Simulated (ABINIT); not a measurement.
The system is BiO.

```
Bi O
1.0
     1.99990    1.15464    3.12233
    -1.99990    1.15464    3.12233
     0.00000   -2.30928    3.12233
Bi O
1 1
Direct
  0.00727 0.00727 0.00727
  0.26773 0.26773 0.26773
```

The cell comes from a database or a generator and needn't be the stable form of this composition.

- Program: ABINIT 10.8.3 (patched build)
- Task: single point
- Functional: PBE
- Potentials or basis: JTH PAW PBE v2.0
- Cutoff: 626 eV
- k mesh: 8 × 8 × 8
- Occupations: fermi-dirac, width 0.05 eV
- Spin: no spin polarisation

On this cell: pressure 0.1 GPa; largest force 0.015 eV/Å; band gap on the k mesh none (metal or under the smearing width).

The same run follows on a disturbed copy (atoms moved at random, drawn with an rms of 0.05 Å):

```
CELL_PARAMETERS angstrom
1.99990 1.15464 3.12233
-1.99990 1.15464 3.12233
0.00000 -2.30928 3.12233
ATOMIC_POSITIONS crystal
Bi 0.01275 0.01341 0.99617
O 0.26991 0.27340 0.26041
```

What does the disturbed cell give?

The energy (extrapolated to zero smearing) moves by +0.1 meV/atom; pressure 0.1 GPa; largest force 0.022 eV/Å; band gap on the k mesh none (metal or under the smearing width).

Forces on the atoms (eV/Å):
```
Bi  -0.005 -0.015  0.016
O    0.005  0.015 -0.016
```

Stress tensor (GPa, compression positive):
```
 0.04 -0.03 -0.05
-0.03  0.20 -0.11
-0.05 -0.11  0.12
```

Caveats: spin-orbit coupling is left out, which moves the levels of the heavy elements; an odd number of electrons without spin polarisation forces a metal; a magnetic or distorted state may lie lower.

Of two timed runs behind this (PBE single point; inputs of 2 atoms), the shorter needed 74 s of wall time and the longer 6.2 min, on one thread of AMD EPYC 7R43 (Zen 3). Launch command: `abinit run.abi > log 2>&1`. The hosts were shared with other jobs, which can slow a run.
